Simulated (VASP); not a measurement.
Input of a VASP 6.6.1 run:

POSCAR

```
SnSb
1.0
    0.0000000000      3.1053335727      3.1053335727
    3.1053335727      0.0000000000      3.1053335727
    3.1053335727      3.1053335727      0.0000000000
Sn Sb
1 1
Direct
    0.0000000000      0.0000000000      0.0000000000
    0.5000000000      0.5000000000      0.5000000000
```

File INCAR.step1:

```
ALGO = Normal
EDIFF = 1E-4
ENCUT = 520
GGA = PE
ISMEAR = -1
LASPH = True
LCHARG = False
LREAL = False
LWAVE = True
NBANDS = 16
NELM = 100
PREC = Accurate
SIGMA = 0.05
```

Contents of INCAR.step2:

```
ALGO = Normal
EDIFF = 1E-7
ENCUT = 520
ISIF = 2
ISMEAR = -1
ISTART = 1
LASPH = True
LCHARG = False
LMIXTAU = True
LREAL = False
LWAVE = False
METAGGA = R2SCAN
NBANDS = 16
NELM = 100
PREC = Accurate
SIGMA = 0.05
```

Contents of KPOINTS:

```
k-points
0
Gamma
  10 10 10
```

Potentials or basis: VASP PAW PBE potentials, release 64 (Sn_d, Sb).

Launch:

```sh
$ cat potpaw_PBE.64/Sn_d/POTCAR potpaw_PBE.64/Sb/POTCAR > POTCAR
$ cp INCAR.step1 INCAR
$ mpirun -np 1 vasp_std > vasp.out
$ cp INCAR.step2 INCAR
$ mpirun -np 1 vasp_std > vasp.out
```

Question: Estimate the pressure.

Answer: -1.8 GPa.

Question: Estimate the band gap on the k mesh.

Answer: None (metal or under the smearing width).

Caveat: the PAW data sets were made with another functional, which shifts forces and pressure a little. Spin-orbit coupling is left out, which matters for the levels of Sb.

The r2SCAN single point behind this (2 atoms in its input) took 2.8 min of wall time on one MPI rank of AMD EPYC 9R14 (Zen 4). The host was shared with other jobs, which can slow a run.
